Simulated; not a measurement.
# NbRu: equation of state with r2SCAN

NbRu:

```
CELL_PARAMETERS angstrom
3.00000 0.00000 0.00000
0.00000 3.00000 0.00000
0.00000 0.00000 3.38000
ATOMIC_POSITIONS crystal
Ru 0.50000 0.50000 0.50000
Nb 0.00000 0.00000 0.00000
```

```
Program             : unnamed code
Task                : equation of state
Functional          : r2SCAN
Potentials or basis : all-electron LAPW, scalar-relativistic
Basis error allowed : 0.001 eV/atom
k mesh              : 9 × 9 × 8
Occupations         : fermi-dirac, width 0.05 eV
Spin                : no spin polarisation
```

- Equilibrium volume: 15.78 Å³/atom
- Bulk modulus at fixed shape and positions: 247 GPa
- Pressure derivative of the bulk modulus: 4.1

Energy against volume, from the lowest point:
| volume (Å³/atom) | energy (meV/atom) |
| --- | --- |
| 14.297 | 127.33 |
| 14.602 | 77.65 |
| 14.906 | 41.27 |
| 15.210 | 16.95 |
| 15.514 | 3.53 |
| 15.818 | 0.00 |
| 16.123 | 5.40 |

All runs of the series together: 2.3 min on 1 thread of AMD EPYC 7R13 Processor (Zen 3), with other jobs on the host.

Caveat: the cell was scaled at fixed shape and fractional positions, which overstates the stiffness of a crystal with free parameters, most of all of layers and chains.
